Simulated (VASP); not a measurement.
# LiBr: relaxed cell and band gap, by functional

LiBr, Fm-3m (no. 225), 2 atoms in the cell.

| Functional | Volume (Å³/atom) | Change from the starting volume (fraction) | Gap, path and mesh (eV) |
|---|---|---|---|
| r2SCAN | 20.27 | -0.026 | 6.00 |
| MS-PBEl | 21.30 | 0.024 | 5.83 |
| MS-RPBEl | 21.83 | 0.049 | 5.66 |
| revTPSS | 19.58 | -0.059 | 5.48 |
| MS2 | 19.99 | -0.039 | 6.04 |
| SCAN | 20.13 | -0.033 | 6.02 |
| rSCAN | 20.17 | -0.031 | 5.95 |

## Input of the first row

INCAR.step1:
```
ALGO = Normal
EDIFF = 1E-5
ENCUT = 600
GGA = PE
GGA_COMPAT = False
ISIF = 2
ISMEAR = 0
KPAR = 2
LASPH = True
LCHARG = False
LREAL = False
LWAVE = True
NELM = 150
PREC = Accurate
SIGMA = 0.02
```

INCAR.step2:
```
ALGO = Normal
EDIFF = 1E-7
EDIFFG = -0.005
ENCUT = 600
GGA_COMPAT = False
IBRION = 2
ISIF = 3
ISMEAR = 0
ISTART = 1
KPAR = 2
LASPH = True
LCHARG = False
LMIXTAU = True
LREAL = False
LWAVE = False
METAGGA = R2SCAN
NELM = 150
NSW = 60
PREC = Accurate
SIGMA = 0.02
```

INCAR.step3, as INCAR.step2 but for:
```
- ISTART = 1
- NSW = 60
+ NSW = 40
```

INCAR.step4, as INCAR.step3 but for:
```
- EDIFFG = -0.005
- IBRION = 2
- ISIF = 3
- NSW = 40
+ ISIF = 2
+ NBANDS = 12
```

KPOINTS:
```
k-points
0
Gamma
  6 6 6
```

KPOINTS_OPT:
```
path GXWKGLUWLK,UX
8
line-mode
reciprocal
 0.0000000000  0.0000000000  0.0000000000  G
 0.5000000000  0.0000000000  0.5000000000  X

 0.5000000000  0.0000000000  0.5000000000  X
 0.5000000000  0.2500000000  0.7500000000  W

 0.5000000000  0.2500000000  0.7500000000  W
 0.3750000000  0.3750000000  0.7500000000  K

 0.3750000000  0.3750000000  0.7500000000  K
 0.0000000000  0.0000000000  0.0000000000  G

 0.0000000000  0.0000000000  0.0000000000  G
 0.5000000000  0.5000000000  0.5000000000  L

 0.5000000000  0.5000000000  0.5000000000  L
 0.6250000000  0.2500000000  0.6250000000  U

 0.6250000000  0.2500000000  0.6250000000  U
 0.5000000000  0.2500000000  0.7500000000  W

 0.5000000000  0.2500000000  0.7500000000  W
 0.5000000000  0.5000000000  0.5000000000  L

 0.5000000000  0.5000000000  0.5000000000  L
 0.3750000000  0.3750000000  0.7500000000  K

 0.6250000000  0.2500000000  0.6250000000  U
 0.5000000000  0.0000000000  0.5000000000  X
```

POSCAR.step1:
```
LiBr
1.0
    0.0000000000      2.7506500000      2.7506500000
    2.7506500000      0.0000000000      2.7506500000
    2.7506500000      2.7506500000      0.0000000000
Br Li
1 1
Direct
    0.5000000000      0.5000000000      0.5000000000
    0.0000000000      0.0000000000      0.0000000000
```

Commands (each step's output is kept before the next begins):
```
cat potpaw_PBE.64/Br/POTCAR potpaw_PBE.64/Li_sv/POTCAR > POTCAR
cp INCAR.step1 INCAR
cp POSCAR.step1 POSCAR
mpirun -np 2 vasp_std > vasp.out
cp INCAR.step2 INCAR
mpirun -np 2 vasp_std > vasp.out
cp CONTCAR POSCAR
rm WAVECAR CHG
cp INCAR.step3 INCAR
mpirun -np 2 vasp_std > vasp.out
cp CONTCAR POSCAR
rm WAVECAR CHG
cp INCAR.step4 INCAR
mpirun -np 2 vasp_std > vasp.out
```

Changes of the last row against the first:
```
(steps 2 and 3 and 4)
- METAGGA = R2SCAN
+ METAGGA = RSCAN
```

VASP 6.6.1 took 97 s on 2 cores (Intel Xeon 6975P-C (Granite Rapids)), a shared host.
